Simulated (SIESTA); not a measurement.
Crystal: Cu3Pd.

```
Pd Cu
1.0
     3.69000    0.00000    0.00000
     0.00000    3.69000    0.00000
     0.00000    0.00000    3.69000
Pd Cu
1 3
Direct
  0.00000 0.00000 0.00000
  0.50000 0.50000 0.00000
  0.50000 0.00000 0.50000
  0.00000 0.50000 0.50000
```

```yaml
Program: SIESTA 5.4.2
Task: single point
Functional: PBEsol
Potentials_or_basis: PseudoDojo 0.4 standard (PBEsol files)
Basis: DZP (energy shift 0.003 Ry; two zetas on semicore shells)
Grid_cutoff: 800 Ry
Energy_shift: 0.003 Ry
k_mesh: 7 × 7 × 7
Occupations: fermi-dirac, width 0.05 eV
Spin: no spin polarisation
```

On this cell: pressure -4.4 GPa; largest force zero by symmetry; band gap on the k mesh none (metal or under the smearing width).

The same run follows on a disturbed copy (atoms moved at random, drawn with an rms of 0.05 Å):

```
CELL_PARAMETERS angstrom
3.69000 0.00000 0.00000
0.00000 3.69000 0.00000
0.00000 0.00000 3.69000
ATOMIC_POSITIONS crystal
Pd 0.99602 0.00805 0.00156
Cu 0.50065 0.50391 0.00011
Cu 0.48824 0.99685 0.49479
Cu 0.99401 0.48020 0.49675
```

**Question.** What changes?

**Answer.** The energy (extrapolated to zero smearing) moves by +10.6 meV/atom; pressure -3.9 GPa; largest force 0.719 eV/Å; band gap on the k mesh none (metal or under the smearing width).

Forces in eV/Å, atoms in the order of the input:
```
Pd  -0.057 -0.639 -0.240
Cu  -0.156  0.037 -0.084
Cu   0.199 -0.099  0.180
Cu   0.015  0.704  0.144
```

Stress tensor (GPa, compression positive):
```
-4.16 -0.15  0.08
-0.15 -3.97  0.20
 0.08  0.20 -3.63
```

Caveats: short orbitals over semicore shells can move pressures by several GPa; the basis of atomic orbitals isn't converged, which shifts pressures, moduli and gaps.

Of two timed runs behind this (PBEsol single point; inputs of 4 atoms), the shorter took 3 min of wall time and the longer 4.2 min, on one thread of AMD EPYC 7R43 (Zen 3). Launch command of the longer: `siesta < Cu3Pd.fdf > Cu3Pd.out 2>&1`. The hosts were shared with other jobs.
